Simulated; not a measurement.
Input and command of a plane-wave DFT calculation:

```yaml
crystal:
  lattice:
    - [5.4700937543, 5.4700937543, -5.4700937543]
    - [-5.4700937543, 5.4700937543, 5.4700937543]
    - [5.4700937543, -5.4700937543, 5.4700937543]
  atoms:
    - { symbol: Te, position: [0.4999509475, 0.7498559081, 1.0044539509], spin: 0.2 }
    - { symbol: Si, position: [0.2446173419, 0.7496320477, 0.2510784969] }
    - { symbol: Si, position: [0.0001441071, 0.749661934, 0.500455103] }
    - { symbol: Si, position: [0.5001313019, 1.0002490329, 0.7448357315] }
    - { symbol: Si, position: [0.7508073084, 0.7496265103, 0.7448458177] }
    - { symbol: Si, position: [0.2446233303, 1.0003055371, 1.0004493274] }
    - { symbol: Si, position: [0.006337777, 0.005144454, 0.2559315261] }
    - { symbol: Si, position: [0.5001600973, 0.2496687286, 0.5004606543] }
    - { symbol: Si, position: [0.7556918581, 0.0051823452, 0.5066251174] }
    - { symbol: Si, position: [0.2495164407, 0.2434358937, 0.7497680231] }
    - { symbol: Si, position: [0.0001504556, 0.2496558578, 0.0004394598] }
    - { symbol: Si, position: [0.5001365313, 0.4940499304, 0.251040111] }
    - { symbol: Si, position: [0.7556904439, 0.2558098227, 0.2559384109] }
    - { symbol: Si, position: [0.2494962593, 0.4989885405, 0.4942310135] }
    - { symbol: Si, position: [-0.0060576104, 0.4989562755, 0.7497466691] }
    - { symbol: Si, position: [0.7508164041, 0.4940935703, 0.0004462017] }
    - { symbol: Si, position: [0.218000521, 0.4670908962, 0.7197958324], spin: 0.2 }
    - { symbol: Si, position: [0.000435683, 0.4980746977, 0.0004157174] }
    - { symbol: Si, position: [0.751743759, 0.5014967159, 0.2520247597] }
    - { symbol: Si, position: [0.2485273523, 0.749616445, 0.5006807273] }
    - { symbol: Si, position: [0.5001401996, 0.4980652619, 0.500678663] }
    - { symbol: Si, position: [0.0004577197, 0.7496395576, 0.7488797627] }
    - { symbol: Si, position: [0.7804178464, 0.7483169804, -0.0049501626], spin: 0.2 }
    - { symbol: Si, position: [0.2520395964, 0.0012249463, 0.2520307281] }
    - { symbol: Si, position: [0.5038977995, 0.7493957379, 0.2878029733], spin: 0.2 }
    - { symbol: Si, position: [-0.0001297826, -0.0021988161, 0.500131991] }
    - { symbol: Si, position: [0.7517358275, 0.0012157964, 0.7522889627] }
    - { symbol: Si, position: [0.2485413037, 0.2498962352, 0.0003931606] }
    - { symbol: Si, position: [0.4999501853, 0.0299497074, -0.0009336304], spin: 0.2 }
    - { symbol: Si, position: [-0.0001165679, 0.2493436318, 0.2485776835] }
    - { symbol: Si, position: [0.7482691848, 0.2493415647, 0.5001109884] }
    - { symbol: Si, position: [0.5001765196, 0.2499143033, 0.7488702412] }
  host:
    lattice:
      - [0.0, 2.7350468771, 2.7350468771]
      - [2.7350468771, 0.0, 2.7350468771]
      - [2.7350468771, 2.7350468771, 0.0]
    atoms:
      - { symbol: Si, position: [0.75, 0.75, 0.75] }
      - { symbol: Si, position: [0.5, 0.5, 0.5] }
total_charge: 1
basis:
  ecutwfc: 420
  xc_grid: 2
kpoints:
  mp_grid: { grid: [3, 3, 3], shift: [0.0, 0.0, 0.0] }
hamiltonian:
  xc: pbe
scf:
  occupations: { method: gaussian, width: 0.01 }
output:
  forces: true
  stress: false
  eigenvalues: true
  populations: true
  charged_corrections:
    defect_position: [0.5, 0.75, 1.0]
    epsilon: [[12.9823, 0.0, 0.0], [0.0, 12.9823, 0.0], [0.0, 0.0, 12.9823]]
  write_density: true
  write_potential: true
  elf: true
  volumetric_format: npy
magnetization:
  spin_polarized: true
relax:
  adjacent_minimum: "off"
  f_tol: 0.025
  max_steps: 45
```

```bash
dft run input.yaml --threads 4 --pin off --max-ram 8192MiB --backend cpu --events-out ev --progress --plain --runs-dir out
```

Processor: Intel(R) Xeon(R) Processor @ 2.10GHz (Emerald Rapids), 4 threads, on a host shared with other jobs.

Question: Estimate time, memory and problem size.

Answer: About 9 min on 4 threads of Intel(R) Xeon(R) Processor @ 2.10GHz (Emerald Rapids) (shared host), peak memory 2.6 GiB. It solves 102 bands at 14 k points (the mesh reduced by the symmetry that the task leaves, which can be less than the crystal's) with about 12839 plane waves, in 24 SCF iterations over 4 ionic steps.
